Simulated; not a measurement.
## Varying the input for Pd3S

The reference input for the program (plane-wave DFT with PAW):

```yaml
crystal:
  lattice:
    - [3.6843544517, -2.6752412418, 0.0]
    - [3.6843544517, 2.6752412418, 0.0]
    - [0.0, 0.0, 6.41634161]
  atoms:
    - { symbol: Pd, position: [0.95935956, 0.65115434, 0.75] }
    - { symbol: Pd, position: [0.34884566, 0.04064044, 0.75] }
    - { symbol: Pd, position: [0.5, 0.5, 0.0] }
    - { symbol: Pd, position: [0.5, 0.5, 0.5] }
    - { symbol: Pd, position: [0.65115434, 0.95935956, 0.25] }
    - { symbol: Pd, position: [0.04064044, 0.34884566, 0.25] }
    - { symbol: S, position: [0.19169227, 0.80830773, 0.25] }
    - { symbol: S, position: [0.80830773, 0.19169227, 0.75] }
basis:
  ecutwfc: 420
kpoints:
  mp_grid: { grid: [4, 4, 2] }
hamiltonian:
  xc: pbe
scf:
  occupations: { method: gaussian, width: 0.1 }
output:
  forces: true
  stress: true
  eigenvalues: true
```

Command:

```bash
dft run input.yaml --threads 2 --pin off --max-ram 2662MiB --backend cpu --events-out ev --progress --plain --runs-dir out
```

The run converges in 8 SCF iterations on 14 irreducible k-points: pressure 2.68 GPa, largest force 0.074 eV/Å, no gap.

The inputs are trials, many of them unsound on purpose. Their numbers show the effect of the settings and aren't properties of the material. Each trial's input is given as a difference from the reference's; energies are extrapolated to zero smearing where there is one, and pressure is positive in compression. Charged cells sit in a uniform background, and their pressures hang on that convention.

**Question.** Trial 1:

```diff
+total_charge: -0.5
 basis:
+  ecutrho_ratio: 2
 kpoints:
-  mp_grid: { grid: [4, 4, 2] }
+  mp_grid: { kspacing: 0.91 }
 hamiltonian:
+  dispersion: rvv10
 scf:
+  max_iter: 94
 output:
+  optics: { e_range: [0, 10], sigma: 0.2 }
```

How does this run end?

**Answer.** The program refuses the input:

```text
Error: inconsistent input (hamiltonian.dispersion, hamiltonian.xc): `dispersion: rvv10` has no transferable b for PBE exchange — Sabatini et al. (2013) fitted b=6.3 to rPW86, and the PBE refits of Peng & Perdew (2017) are task-dependent (b=6.6 S22 / b=10.0 layered). Use `xc: {exchange: rpw86 …
```

**Question.** Trial 2:

```diff
 basis:
-  ecutwfc: 420
+  ecutwfc: 40
+  ecutrho_ratio: 6
 kpoints:
-  mp_grid: { grid: [4, 4, 2] }
+  mp_grid: { kspacing: 0.59 }
 hamiltonian:
-  xc: pbe
+  xc: pbesol
 scf:
-  occupations: { method: gaussian, width: 0.1 }
+  occupations: { method: fermi_dirac, width: 0.41 }
+  convergence: { dr2_threshold: "1e-3 eV" }
+  max_iter: 68
 output:
+  dos: { projected: true }
```

What does the program give?

**Answer.** The run converges in 9 SCF iterations on 8 irreducible k-points: pressure -4827 GPa (unreliable at so low a cutoff), largest force 23.154 eV/Å (unreliable too), no gap. It warns that the cutoff lies under the recommended one, 420 eV for these potentials; that the SCF threshold is loose for the forces; that the SCF threshold is loose for the stress.

**Question.** Trial 3 (volume scaled):

```diff
 crystal:
   lattice:
-    - [3.6843544517, -2.6752412418, 0.0]
-    - [3.6843544517, 2.6752412418, 0.0]
-    - [0.0, 0.0, 6.41634161]
+    - [4.2081398151, -3.0555662687, 0.0]
+    - [4.2081398151, 3.0555662687, 0.0]
+    - [0.0, 0.0, 7.3285192698]
 basis:
-  ecutwfc: 420
+  ecutwfc: 350
 kpoints:
-  mp_grid: { grid: [4, 4, 2] }
+  mp_grid: { grid: [5, 1, 1] }
 hamiltonian:
-  xc: pbe
+  xc: lda
 scf:
+  mixing: { algorithm: msr1, beta: 0.047, ndim: 1, preconditioner: kerker }
+  initial_density: { chi_scale: 0, normalization: atom }
+  max_iter: 30
+  convergence: { dr2_threshold: "1e-6 eV" }
```

What happens?

**Answer.** It warns that the cutoff lies under the recommended one, 420 eV for these potentials; that the SCF threshold is loose for the forces; that the SCF threshold is loose for the stress; that the mesh lowers the symmetry. The run stops unconverged after 30 SCF iterations:

```text
Error: did not converge after 30 iterations: dr2 = 5.70e-1 (threshold 1.00e-6), under the density mixer `msr1`; raise `scf.max_iter`, which need not help a stalled SCF, or adjust the mixing (`scf.mixing`) or, under a smearing, its width (`scf.occupations.width`, in either direction: another width is another result) …
```

Next try, with these keys changed back:

```diff
 crystal:
   lattice:
-    - [4.2081398151, -3.0555662687, 0.0]
-    - [4.2081398151, 3.0555662687, 0.0]
-    - [0.0, 0.0, 7.3285192698]
+    - [3.6843544517, -2.6752412418, 0.0]
+    - [3.6843544517, 2.6752412418, 0.0]
+    - [0.0, 0.0, 6.41634161]
```

It warns that the cutoff lies under the recommended one, 420 eV for these potentials; that the SCF threshold is loose for the forces; that the SCF threshold is loose for the stress; that the mesh lowers the symmetry. The run stops unconverged after 30 SCF iterations:

```text
Error: did not converge after 30 iterations: dr2 = 6.77e-1 (threshold 1.00e-6), under the density mixer `msr1`; raise `scf.max_iter`, which need not help a stalled SCF, or adjust the mixing (`scf.mixing`) or, under a smearing, its width (`scf.occupations.width`, in either direction: another width is another result) …
```

Next try, with these keys changed back:

```diff
 scf:
-  max_iter: 30
-  convergence: { dr2_threshold: "1e-6 eV" }
+  max_iter: 54
```

It warns that the cutoff lies under the recommended one, 420 eV for these potentials; that the mesh lowers the symmetry. The run stops unconverged after 54 SCF iterations:

```text
Error: did not converge after 54 iterations: dr2 = 7.90e-2 (threshold 1.00e-7), under the density mixer `msr1`; raise `scf.max_iter`, which need not help a stalled SCF, or adjust the mixing (`scf.mixing`) or, under a smearing, its width (`scf.occupations.width`, in either direction: another width is another result) …
```

Next try, with these keys changed back:

```diff
 scf:
-  mixing: { algorithm: msr1, beta: 0.047, ndim: 1, preconditioner: kerker }
-  initial_density: { chi_scale: 0, normalization: atom }
```

The run converges in 8 SCF iterations on 3 irreducible k-points: pressure -6.49 GPa, largest force 2.161 eV/Å. It warns that the cutoff lies under the recommended one, 420 eV for these potentials; that the mesh lowers the symmetry.

**Question.** Trial 4:

```diff
 basis:
-  ecutwfc: 420
+  xc_grid: 3
 scf:
+  max_iter: 50
+md:
+  timestep: 1.0
+  n_steps: 4
+  ensemble: berendsen
+  temperature: 600
+  initial_velocities: maxwell_boltzmann
+  seed: 20
```

What does the program give?

**Answer.** The program refuses the input:

```text
Error: YAML parse error: error: line 31 column 13: unknown variant `berendsen`, expected one of nve, nve_milne, nvt_langevin, nvt_nose_hoover, npt_langevin
```

Next try, with these keys changed back:

```diff
-md:
-  timestep: 1.0
-  n_steps: 4
-  ensemble: berendsen
-  temperature: 600
-  initial_velocities: maxwell_boltzmann
-  seed: 20
```

The run converges in 8 SCF iterations on 14 irreducible k-points: the reference's energy to 0.01 meV per atom, pressure 2.68 GPa, largest force 0.074 eV/Å, no gap.

**Question.** Trial 5:

```diff
 kpoints:
-  mp_grid: { grid: [4, 4, 2] }
+  mp_grid: { grid: [1, 1, 1] }
 hamiltonian:
-  xc: pbe
+  xc: pbesol
 scf:
-  occupations: { method: gaussian, width: 0.1 }
+  occupations: { method: gaussian }
+  algorithm: density_mixing
+  max_iter: 100
```

What does the program give?

**Answer.** The run converges in 8 SCF iterations on 1 irreducible k-point: pressure 0.11 GPa, largest force 3.282 eV/Å, gap on the sampled k-points 0.73 eV (the reference is a metal, so it comes from the sampling or the changed settings).

**Question.** Trial 6:

```diff
 basis:
-  ecutwfc: 420
+  ecutwfc: 340
 scf:
+  mixing: { beta: 0.033, ndim: 3 }
+  initial_density: { chi_scale: 0, normalization: atom }
+  max_iter: 63
```

What happens?

**Answer.** The run converges in 14 SCF iterations on 14 irreducible k-points: energy 16.0 meV per atom above the reference, pressure 2.68 GPa, largest force 0.076 eV/Å, no gap. It warns that the cutoff lies under the recommended one, 420 eV for these potentials.

**Question.** Trial 7:

```diff
 scf:
-  occupations: { method: gaussian, width: 0.1 }
+  occupations: { method: methfessel_paxton, width: 0.26 }
+  max_iter: 30
+  convergence: { dr2_threshold: "1e-8 eV" }
```

What does the program give?

**Answer.** The run converges in 8 SCF iterations on 14 irreducible k-points: energy 1.06 meV per atom below the reference, pressure 2.63 GPa, largest force 0.049 eV/Å, no gap. It warns that the SCF threshold is loose for the stress.

**Question.** Trial 8:

```diff
-basis:
-  ecutwfc: 420
+basis: {}
 hamiltonian:
+  dispersion: d3bj
 output:
-  eigenvalues: true
+  eigenvalues: false
```

What happens?

**Answer.** The run converges in 7 SCF iterations on 14 irreducible k-points: pressure -3.20 GPa, largest force 0.089 eV/Å.

Run times: 11 of the runs behind this (inputs of 8 atoms; 3 unconverged or failed) lasted 1.2 to 8.7 s of wall time each (median 5 s), on 2 threads (processor not recorded). Among them: PBEsol single point (2 runs), 1.2 to 1.3 s each; LDA single point, 1.7 s; PBE+D3(BJ) single point, 6.6 s; PBE single point (4 runs), 7.7 to 8.7 s each. Each time covers all that its run computed. The program was a development build.
